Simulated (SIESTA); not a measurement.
Crystal: CrSBr.

```xyz
6
Lattice="3.5405 0.0000 0.0000 0.0000 4.7555 0.0000 0.0000 0.0000 8.3940" Properties=species:S:1:pos:R:3 pbc="T T T"
Br    1.7702    2.3777    2.8040
Br    0.0000    0.0000    5.5901
Cr    0.0000    2.3777    1.0178
Cr    1.7702    0.0000    7.3762
S     0.0000    0.0000    0.5918
S     1.7702    2.3777    7.8023
```

The cell is a database's computed one.

Base run:

* Program: SIESTA 5.4.2
* Functional: PBEsol
* Potentials or basis: PseudoDojo 0.4 standard (PBEsol files)
* Basis: DZP (energy shift 0.003 Ry; two zetas on semicore shells)
* Grid cutoff: 800 Ry
* Energy shift: 0.003 Ry
* k mesh: 8 × 6 × 3
* Occupations: fermi-dirac, width 0.05 eV
* Spin: collinear spin, ferromagnetic start
* Starting moments: [0.0, 0.0, 3.0, 3.0, 0.0, 0.0] μB

Its results: band gap on the k mesh 0.21 eV, direct; pressure -2.7 GPa; net moment 6.00 μB per cell; site moments Br -0.01; Cr +3.21; S -0.20 μB; largest force 0.247 eV/Å.

Question: The run is repeated on the same cell with these changes: functional from PBEsol to LDA; potentials or basis from PseudoDojo 0.4 standard (PBEsol files) to PseudoDojo 0.4 standard (LDA files). What comes out?

Answer: Band gap on the k mesh 0.10 eV, direct; pressure -5.1 GPa; net moment 6.00 μB per cell; site moments Br +0.01; Cr +3.16; S -0.17 μB; largest force 0.402 eV/Å.

Caveats: the basis of atomic orbitals isn't converged, which shifts pressures, moduli and gaps; only a ferromagnetic start was run, and an antiferromagnetic order may lie lower in energy.

A k mesh can miss the band edges.

Not every run made on this cell is shown here.

Wall-clock times with 6 atoms in the input: LDA band structure, 6 min; PBEsol band structure, 7.1 min. They ran on one thread of Intel Xeon Platinum 8375C (Ice Lake). Launch command of the longer: `siesta CrSBr.fdf > CrSBr.out 2>&1`. The times give a sense of scale, and aren't a controlled comparison. The hosts were shared with other jobs, which can slow a run.
